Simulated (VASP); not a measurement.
A run of VASP 6.6.1 is set up as follows.

INCAR

```
SYSTEM = Sr3SnO
ALGO = Normal
BPARAM = 20.0
CPARAM = 0.0093
EDIFF = 1E-6
EDIFFG = -0.01
ENCUT = 600
GGA = PS
IBRION = 2
ISIF = 3
ISMEAR = -1
IVDW_NL = 2
LASPH = .TRUE.
LCHARG = .FALSE.
LREAL = .FALSE.
LUSE_VDW = .TRUE.
LWAVE = .FALSE.
NELM = 100
NSW = 40
PREC = Accurate
SIGMA = 0.05
```

KPOINTS

```
k-points
0
G
  5 5 5
  0 0 0
```

Contents of POSCAR:

```
Sr3SnO
1.0
    5.1200000000      0.0000000000      0.0000000000
    0.0000000000      5.1200000000      0.0000000000
    0.0000000000      0.0000000000      5.1200000000
Sn Sr O
1 3 1
Direct
    0.0000000000      0.0000000000      0.0000000000
    0.5000000000      0.5000000000      0.0000000000
    0.5000000000      0.0000000000      0.5000000000
    0.0000000000      0.5000000000      0.5000000000
    0.5000000000      0.5000000000      0.5000000000
```

Potentials or basis: VASP PAW PBE potentials, release 64 (Sn_d, Sr_sv, O).

Command:

```bash
$ cat potpaw_PBE.64/Sn_d/POTCAR potpaw_PBE.64/Sr_sv/POTCAR potpaw_PBE.64/O/POTCAR > POTCAR
$ mpirun -np 1 vasp_std > vasp.out
```

Task: Predict the relaxed volume.

Result: 26.33 Å³/atom.

Task: Predict the relaxed cell.

Result: a = 5.087 Å, b = 5.087 Å, c = 5.087 Å, α = 90.00°, β = 90.00°, γ = 90.00°.

Task: Predict the band gap on the k mesh.

Result: None (metal or under the smearing width).

Task: What does it give for the space group after relaxing (to 0.05 Å)?

Result: Pm-3m (No. 221).

Final structure:
```
Sn Sr O
1.0
     5.08732    0.00000    0.00000
     0.00000    5.08732    0.00000
     0.00000    0.00000    5.08732
Sn Sr O
1 3 1
Direct
  0.00000 0.00000 0.00000
  0.50000 0.50000 0.00000
  0.50000 0.00000 0.50000
  0.00000 0.50000 0.50000
  0.50000 0.50000 0.50000
```

Caveat: the PAW data sets were made with another functional, which shifts forces and pressure a little; pairwise dispersion overbinds metals, which lowers pressure and volume.

Run time: the VASP run behind this (5 atoms in its input) needed 3.9 min of wall time on one MPI rank of Intel Xeon Platinum 8488C (Sapphire Rapids). The host was shared with other jobs, which can slow a run.
